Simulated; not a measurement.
Input and command of a calculation (plane waves; scalar-relativistic PAW potentials unless the input names others):

```yaml
crystal:
  lattice:
    - [3.5763801264, 0.0, 0.0]
    - [-1.7881900632, 3.0972360431, 0.0]
    - [0.0, 0.0, 5.9119482537]
  atoms:
    - { symbol: Zr, position: [0.0, 0.0, 0.0] }
    - { symbol: S, position: [0.3333333333, 0.6666666667, 0.2552453888] }
    - { symbol: S, position: [0.6666666667, 0.3333333333, 0.7447546112] }
basis:
  ecutwfc: 420
kpoints:
  mp_grid: { grid: [12, 12, 6] }
hamiltonian:
  xc: pbe
  dispersion: d3bj
scf:
  occupations: { method: gaussian, width: 0.05 }
  convergence: { dr2_threshold: 0.0 }
  max_iter: 80
output:
  forces: true
  eigenvalues: true
  stress: true
```

```bash
dft run input.yaml --threads 1 --pin off --max-ram 2560MiB --backend cpu --events-out ev --progress --plain --runs-dir out
```

Task: What will the program do with this input?

Result: The program refuses it, because of an SCF threshold below what rounding errors let most runs reach (scf.convergence.dr2_threshold: not typed → 0.0). Without that key it is accepted.

Abridged log:
```
Error: invalid value for `scf.convergence.dr2_threshold`: must be finite and > 0; got 0 eV
```